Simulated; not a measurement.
# LaP (rocksalt structure)

**What was measured.** A cell as deposited of cubic LaP (space group Fm-3m), temperature not stated, from the Crystallography Open Database (1991), has a = 6.025 Å and 27.34 Å³/atom.

The computed numbers are results of PBE, scalar-relativistic (no spin polarisation) in a plane-wave PAW code at 420 eV, Γ-centred 10×10×10 mesh, 0.05 eV Gaussian smearing; PAW files: the program's generated set soft_2.

```xyz
2
Lattice="0.0000 3.0265 3.0265 3.0265 0.0000 3.0265 3.0265 3.0265 0.0000" Properties=species:S:1:pos:R:3 pbc="T T T"
La    3.0265    3.0265    3.0265
P     0.0000    0.0000    0.0000
```

The start was a prototype's sites filled with these elements; the Crystallography Open Database holds the compound in this structure.

The geometry was relaxed with PBE and stays fixed; the gap of the first row includes a band path, the others are on their meshes. A negative pressure means that the level wants a smaller cell.

```tsv
level	k-mesh	gap (eV)	P (GPa)	f electrons (Löwdin)	rough cost (core-min)
PBE	10×10×10	metal	0.0	0.19	–
```

And under LDA (10×10×10): gap, pressure?

Gap zero (metallic), pressure -4.1 GPa; cost of the order of 4 core-seconds.

What do the gap and the pressure become under PBE with spin–orbit coupling (10×10×10)?

Gap zero (metallic), pressure 0.0 GPa; cost of the order of 30 core-seconds.

And under PBEsol (10×10×10): gap, pressure?

Gap zero (metallic), pressure -2.7 GPa; cost about 5 core-seconds.

Give the gap and the pressure for r²SCAN (10×10×10, 500 eV).

Gap 0.08 eV (close to the smearing width), pressure 0.7 GPa; cost about 13 core-seconds.

**Reading the ladder.**

To first order a pressure P at this geometry moves the equilibrium volume by ΔV/V ≈ P/B0, with B0 = 72 GPa from PBE's equation of state: r²SCAN 0.72/72.2 = +1.0 %, about 28.0 Å³/atom; PBEsol −2.67/72.2 = −3.7 %, about 26.7 Å³/atom; LDA −4.15/72.2 = −5.7 %, about 26.1 Å³/atom (from 27.72). These are estimates, not relaxations.

The database's cell has 27.34 Å³/atom; among these estimates PBE comes closest.

The pressures rise from LDA over PBEsol to PBE. The gradient terms favour an uneven density and so weaken the binding; PBEsol's are smaller than PBE's, and LDA has none.

**Against experiment.** PBE gives 6.053 Å and 27.72 Å³/atom, +1.4 % in volume (+0.5 % in length) from the database's cell. PBE usually overestimates volumes by a few per cent.

Gaps under 0.15 eV aren't resolved from a metal at this smearing.

A gap on the mesh alone may close between its points.

Pressures are a third of the stress tensor's trace; costs are rough, on shared cores (Arm Neoverse N1).
